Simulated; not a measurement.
Space group Pm-3m (No. 221). a = 4.241 Å, b = 4.241 Å, c = 4.241 Å, α = 90.00°, β = 90.00°, γ = 90.00°
```csv
atom,site,symmetry,x,y,z
Ba,1a,m-3m,0.0000,0.0000,0.0000
Cd,1b,m-3m,0.5000,0.5000,0.5000
```

Equation of state of this BaCd structure (not necessarily the ground state), with shape and atoms relaxed at each volume where symmetry leaves them free. It has no gap at any of these volumes. Theory: DFT r2SCAN, scalar-relativistic, plane waves, PAW.

Settings: cutoff 500 eV, Γ-centred mesh 10×10×10 on the computed 2-atom cell, Gaussian smearing of 0.10 eV; no spin polarisation.

```tsv
V (Å³/atom)	E − E(largest V) (meV/atom)	P (GPa)
35.844	2.19	1.51
36.988	-5.66	0.70
38.132	-8.16	0.00
39.276	-6.07	-0.60
40.420	0.00	-1.12
```

Problem. Fit a third-order Birch–Murnaghan equation to E(V).

Solution. V0 = 38.16 Å³/atom, B0 = 21 GPa, B0' = 3.9.

Spin-orbit coupling is left out, which matters for the bands of heavy elements.

Wall-clock times with 2 atoms in the input, where recorded: r2SCAN single point (4 runs), 9.4 to 9.6 s each; r2SCAN cell relaxation, 51 s. They ran on one thread (processor not recorded). Each time covers all that its run computed. The program was a development build.
